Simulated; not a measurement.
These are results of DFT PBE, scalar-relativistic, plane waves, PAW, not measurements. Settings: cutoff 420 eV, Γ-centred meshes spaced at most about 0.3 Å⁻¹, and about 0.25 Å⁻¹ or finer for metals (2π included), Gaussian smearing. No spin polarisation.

These are static total energies at zero pressure.

Compare these two cells of Nb4N3, each relaxed at this level.

A.

```cif
data_structure
_symmetry_space_group_name_H-M 'P-6m2'
_symmetry_Int_Tables_number 187
_cell_length_a 3.1771
_cell_length_b 3.1771
_cell_length_c 10.9408
_cell_angle_alpha 90.000
_cell_angle_beta 90.000
_cell_angle_gamma 120.000
_cell_volume 95.64
loop_
_atom_site_label
_atom_site_type_symbol
_atom_site_symmetry_multiplicity
_atom_site_Wyckoff_symbol
_atom_site_fract_x
_atom_site_fract_y
_atom_site_fract_z
_atom_site_occupancy
Nb1 Nb 1 b 0.00000 0.00000 0.50000 1
Nb2 Nb 2 g 0.00000 0.00000 0.75588 1
Nb3 Nb 1 e 0.66667 0.33333 0.00000 1
N1 N 2 i 0.66667 0.33333 0.37182 1
N2 N 1 c 0.33333 0.66667 0.00000 1
```

B.

```cif
data_structure
_symmetry_space_group_name_H-M 'P-62m'
_symmetry_Int_Tables_number 189
_cell_length_a 6.0717
_cell_length_b 6.0717
_cell_length_c 4.0134
_cell_angle_alpha 90.000
_cell_angle_beta 90.000
_cell_angle_gamma 120.000
_cell_volume 128.13
loop_
_atom_site_label
_atom_site_type_symbol
_atom_site_symmetry_multiplicity
_atom_site_Wyckoff_symbol
_atom_site_fract_x
_atom_site_fract_y
_atom_site_fract_z
_atom_site_occupancy
Nb1 Nb 3 g 0.65169 0.00000 0.50000 1
Nb2 Nb 1 a 0.00000 0.00000 0.00000 1
N1 N 1 b 0.00000 0.00000 0.50000 1
N2 N 2 d 0.33333 0.66667 0.50000 1
```

Question: Which is lower in energy, and by how much?

Answer: A is lower, by 78 meV/atom. A has space group P-6m2 (No. 187), 13.7 Å³/atom and no gap on its mesh; B has space group P-62m (No. 189), 18.3 Å³/atom and no gap. Counting N atoms around Nb (those within 1.25 times the shortest such distance or 1.15 times the sum of covalent radii, 1.27 where that leaves under three; a slash parts the counts of unlike sites), A has Nb 3/6 and B has Nb 2/3. The denser one is the lower, and pressure would at first widen the difference. Both come from invented guesses. The lowest form computed isn't among them: it has space group I4/mmm (No. 139), 12.0 Å³/atom, is reached from a Materials Project cell and lies 0.70 eV/atom below the best shown.

Cells relaxed within their symmetry can be saddle points. Some candidate types were left out of the draw beforehand, so a known form may be missing.
